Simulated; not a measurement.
**Which way does AlAs + InP ⇌ AlP + InAs run?**

Plane-wave DFT with scalar-relativistic PAW potentials, cutoff 420 eV, Γ-centred meshes chosen by cell and gap, Gaussian smearing with energies taken to zero width. Every cell was relaxed (cell and atoms) in a run of its own, within the symmetry of its start. Functional: PBE.

Total energies hold large constants for each element; a whole number of eV per atom of each element is taken off below, which cancels in a balanced reaction.

| compound | lowest structure computed | structures tried | V (Å³/atom) | gap on mesh (eV) | E (eV per formula unit, common shift removed) |
| --- | --- | --- | --- | --- | --- |
| AlAs | F-43m | 7 | 23.49 | 1.50 | -0.6144 |
| InP | F-43m | 5 | 26.46 | 0.44 | -0.0083 |
| AlP | F-43m | 5 | 20.88 | 1.63 | -0.4433 |
| InAs | F-43m | 5 | 29.62 | 0.00 | -0.4691 |

Q: Work out the reaction energy at 0 K.

A: ΔE = E(AlP) + E(InAs) − E(AlAs) − E(InP) = -0.290 eV, or -28 kJ per mole of reaction (-72 meV/atom). The right side is lower: Al takes P and In takes As. All four are computed as solids; where they are solids at ordinary conditions entropy changes little. A lower structure that wasn't tried would shift the value, and mixed crystals may lie lower than either side.

Cost: 4 timed runs behind this (PBE cell relaxation; inputs of 2 atoms) needed 3.9 to 53 s of wall time each, on 1 to 4 threads of various Intel Xeon processors. Launch command of the longest: `dft run input.yaml --threads 1 --pin off --max-ram 2560MiB --backend cpu --events-out ev --progress --plain --runs-dir out`. The hosts were shared, so the times are rough. The program was a development build.
